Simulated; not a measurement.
# MnGa4: which magnetic state is lowest?

All numbers below come from DFT r2SCAN, scalar-relativistic, plane waves, PAW.

```
Mn Ga
1.0
    -2.77186    2.77186    2.77186
     2.77186   -2.77186    2.77186
     2.77186    2.77186   -2.77186
Mn Ga
1 4
Direct
  0.00000 0.00000 0.00000
  0.00000 0.00000 0.50000
  0.00000 0.50000 0.00000
  0.50000 0.00000 0.00000
  0.50000 0.50000 0.50000
```

* plane-wave cutoff: 500 eV
* Γ-centred k-mesh: 10×10×10
* occupation rule: Gaussian smearing, 0.1 eV
* list of starting moments (μB, in atom order): 4 0 0 0 0
* check for lower electronic states after the SCF: off

All runs keep this geometry, which stands near equilibrium for the lowest state (largest force there 0.000 eV/Å, pressure 0.2 GPa) and needn't be a stable compound; relaxing each order can shift differences of a few meV. r2SCAN tends to overstate moments in metals, so a weak moment here may be absent in the real material. Site moments are spin moments in atom-centred spheres that scale with the neighbour distance. The states are those that the runs reached from these starts; a lower one can exist. No antiferromagnetic start is among these.

Task: Starts tried: no spin; ferromagnetic. Which state comes out lowest, and what are the moments?

Result: The lowest state is ferromagnetic, reached from the start “ferromagnetic”, with site moments (μB) Mn +1.14.

| start | ends | energy above lowest (meV/atom) | site moments (μB) | gap on mesh (eV) | P (GPa) |
| --- | --- | --- | --- | --- | --- |
| no spin | non-magnetic | 28.8 | none over 0.05 | metal | -1.0 |
| ferromagnetic | ferromagnetic | 0.00 | Mn +1.14 | metal | 0.2 |

Time and hardware: of two timed runs behind this (r2SCAN single point; inputs of 5 atoms), the shorter took 26 s of wall time and the longer 90 s, on one thread of Arm Neoverse V1. Launch command: `dft run input.yaml --threads 1 --pin off --max-ram 2560MiB --backend cpu --events-out ev --progress --plain --runs-dir out`. The hosts were shared with other jobs. The program was a development build.
